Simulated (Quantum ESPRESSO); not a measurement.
A run of Quantum ESPRESSO 7.5 is set up as follows.

Contents of pw.in:

```
&CONTROL
  calculation = 'vc-relax'
  prefix = 'pwscf'
  outdir = './tmp'
  pseudo_dir = './pseudo'
  tprnfor = .true.
  tstress = .true.
  disk_io = 'low'
  nstep = 40
  forc_conv_thr = 0.0004
  etot_conv_thr = 1d-05
/
&SYSTEM
  ibrav = 0
  celldm(1) = 8
  nat = 2
  ntyp = 2
  ecutwfc = 52
  ecutrho = 414
  nbnd = 23
  occupations = 'smearing'
  smearing = 'fd'
  degauss = 0.00367493
/
&ELECTRONS
  conv_thr = 4d-10
  electron_maxstep = 120
  mixing_beta = 0.5
/
&IONS
  ion_dynamics = 'bfgs'
/
&CELL
  cell_dynamics = 'bfgs'
  press = 100
  press_conv_thr = 0.3
/
ATOMIC_SPECIES
Pt   195.0840 pt_pbesol_v1.4.uspp.F.UPF
Ir   192.2170 ir_pbesol_v1.2.uspp.F.UPF
CELL_PARAMETERS alat
  0.3289127141652   0.1898978440578   1.0628993534655
 -0.3289127141652   0.1898978440578   1.0628993534655
  0.0000000000000  -0.3797956881392   1.0628993534655
ATOMIC_POSITIONS crystal
Pt     0.5000000000    0.5000000000    0.5000000000
Ir     0.0000000000    0.0000000000    0.0000000000
K_POINTS automatic
11 11 11 0 0 0
```

Potentials or basis: GBRV 1.5 PBEsol.

Command:

```sh
$ OMP_NUM_THREADS=1 mpirun -n 2 pw.x -nk 2 -in pw.in > pw.out
```

Predict the relaxed cell.

a = 4.684 Å, b = 4.684 Å, c = 4.684 Å, α = 33.71°, β = 33.71°, γ = 33.71°.

What does it give for the space group after relaxing (to 0.05 Å)?

R-3m (No. 166).

Predict the band gap on the k mesh.

none (metal or under the smearing width).

What does it give for the relaxed volume?

14.10 Å³/atom.

The path:
```csv
step,energy change (eV),largest force (eV/Å),pressure (GPa),volume (Å³)
1,0.0000,0.0000,-12.42,30.22
2,0.1373,0.0000,30.78,26.90
3,-0.0361,0.0000,7.45,28.40
4,-0.0269,0.0000,9.76,28.23
5,-0.0258,0.0000,10.02,28.21
6,-0.0258,0.0000,10.02,28.21
7,-0.0258,0.0000,10.00,28.21
```

Spin-orbit coupling is left out, which matters for the levels of Ir, Pt.

Time and hardware: the PBEsol cell relaxation behind this (2 atoms in its input) took 11 min (wall time) on 2 MPI ranks of Arm Neoverse V2. The host was shared with other jobs, which can slow a run.
